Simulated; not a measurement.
Two states of CrTe

```
Cr Te
1.0
     3.75992    0.00000    0.00000
    -1.87996    3.25619    0.00000
     0.00000    0.00000    5.75396
Cr Te
2 2
Direct
  0.00000 0.00000 0.00000
  0.00000 0.00000 0.50000
  0.33330 0.66670 0.25000
  0.66660 0.33330 0.75000
```

Level: PBE; 420 eV; 6×6×3 Γ-centred mesh; gaussian occupations (width 0.0723 eV); the program, fixed geometry.

State A: Cr1 along (0.00, 0.00, 1.00), Cr2 along (0.00, 0.00, -1.00) (spinors with spin-orbit coupling). State B: Cr1 along (1.00, 0.00, 0.00), Cr2 along (1.00, 0.00, 0.00) (spinors with spin-orbit coupling).

Task: Which state is lower, and how do they differ?

Result: State A is lower by 5.3 meV an atom at zero smearing. So small a gap isn't resolved on this mesh where a state is a metal.

| state | free energy (meV/atom) | largest moment in a small sphere (μB) | net moment (μB/cell) | gap on mesh (eV) | pressure (GPa) | largest force (eV/Å) |
| --- | --- | --- | --- | --- | --- | --- |
| A | 0.0 | 2.26 | 0.00 | metal | 19.4 | 0.00 |
| B | 4.9 | 2.31 | 5.31 | metal | 19.8 | 0.00 |

Origin: a database entry at a rescaled volume. Caveats: the k mesh is coarse if the cell is a metal; atoms or cell far from equilibrium; the SCF threshold is loose for a stress.

Of two timed runs behind this (inputs of 4 atoms), the shorter took 47 s of wall time and the longer 1.8 min, on 2 threads (processor not recorded). The program was a development build.
